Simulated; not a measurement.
YS under pressure: fit and missing row

YS, Fm-3m, a = 5.530 Å. The structure is a COD entry; whether it is the stable form wasn't checked. The program: PBE, PAW, 420 eV, Γ-centred 14×14×14 mesh on 2 atoms, Gaussian smearing 0.10 eV; no spin polarisation. Cell and atoms are relaxed at each pressure, and no other structure is tried, so the rows at high pressure may lie past a change of phase.

| V (Å³/atom) | P (GPa) |
| --- | --- |
| ? | 90.03 |
| 15.855 | 50.01 |
| 17.647 | 25.00 |
| 19.079 | 12.00 |
| 20.311 | 4.07 |
| 20.929 | 0.94 |
| 21.136 | 0.00 |
| 21.367 | -1.00 |

Problem. Take V0 = 21.136 Å³/atom, fit the third-order Birch–Murnaghan form to the other rows, and predict the missing volume.

Solution. With the Eulerian strain f = ½[(V0/V)^(2/3) − 1] and y = P/[3f(1 + 2f)^(5/2)], the form is the line y = B0 + 1.5 B0 (B0′ − 4) f. Rows (f, y): 0.10563, 97.7; 0.06390, 96.5; 0.03532, 95.5; 0.01345, 94.4; 0.00329, 93.7; -0.00361, 94.0. Means f = 0.03633, y = 95.300; Σ(Δf)² = 0.008774, ΣΔfΔy = 0.3246; the slope is their ratio. y = 93.96 + 36.99 f GPa, so B0 = 94.0 GPa and B0′ = 4 + 2 × (36.99)/(3 × 93.96) = 4.26. P = 90.03 GPa is met at f = 0.15394 (y = 99.65), so V = V0 (1 + 2f)^(−3/2) = 14.131 Å³/atom. The run gave 14.096 Å³/atom, so the fit is 0.035 Å³/atom too high, 0.48 % of the span of the series, against an rms of 0.003 Å³/atom on the fitted rows. The row lies outside the fitted range. The points of y bend away from a line: a fourth-order term fitted to them gives P = 90.22 GPa at this row's volume (the line 91.07, the run 90.03).

Spin polarisation was left out, and a magnetic state may lie lower.

Run times: 8 of the runs behind this (inputs of 2 atoms) took 3.7 to 17 s of wall time each (median 6.7 s), on one thread of Arm Neoverse V1 (where recorded). Among them: PBE cell relaxation, 17 s. Launch command of the longest: `dft run input.yaml --threads 1 --pin off --max-ram 2560MiB --backend cpu --events-out ev --progress --plain --runs-dir out`. Some hosts were shared, so the times are rough. The program was a development build.
